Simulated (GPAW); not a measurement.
NbRh:

```xyz
2
Lattice="2.8420 0.0000 0.0000 0.0000 2.8420 0.0000 0.0000 0.0000 3.8090" Properties=species:S:1:pos:R:3 pbc="T T T"
Rh    1.4210    1.4210    1.9045
Nb    0.0000    0.0000    0.0000
```

| Item | Value |
| --- | --- |
| Program | GPAW 26.7.0 |
| Task | relaxation of cell and atoms |
| Functional | PBEsol |
| Dispersion | D4 |
| Potentials or basis | PAW data sets generated in the run's folder for this functional |
| Cutoff | 600 eV |
| Basis | pw |
| k mesh | 8 × 8 × 6 |
| Occupations | fermi-dirac, width 0.05 eV |
| Spin | no spin polarisation |

At the start: pressure -3.8 GPa; volume 15.38 Å³/atom.

Problem. How do energy, volume and symmetry change on relaxing?

Solution. Over 4 steps the energy falls by 3.0 meV/atom and the volume is 15.14 Å³/atom (-1.6 %); space group P4/mmm (No. 123, to 0.05 Å).

Step by step:
```csv
step,energy change (eV),largest force (eV/Å),pressure (GPa),volume (Å³)
1,0.0000,0.0000,-3.85,30.77
2,-0.0045,0.0000,-1.97,30.52
3,-0.0061,0.0000,0.04,30.27
4,-0.0061,0.0000,0.01,30.28
```

Final structure:
```xyz
2
Lattice="2.8262 0.0000 0.0000 0.0000 2.8262 0.0000 0.0000 0.0000 3.7905" Properties=species:S:1:pos:R:3 pbc="T T T"
Rh    1.4131    1.4131    1.8953
Nb    0.0000    0.0000    0.0000
```

Caveat: the real-space grid changes only in steps as the cell moves; pairwise dispersion overbinds metals, which lowers pressure and volume.

Time and hardware: the PBEsol+D4 cell relaxation behind this (2 atoms in its input) took 96 s (wall time) on one thread of Arm Neoverse V2. The host was shared with other jobs, which can slow a run.
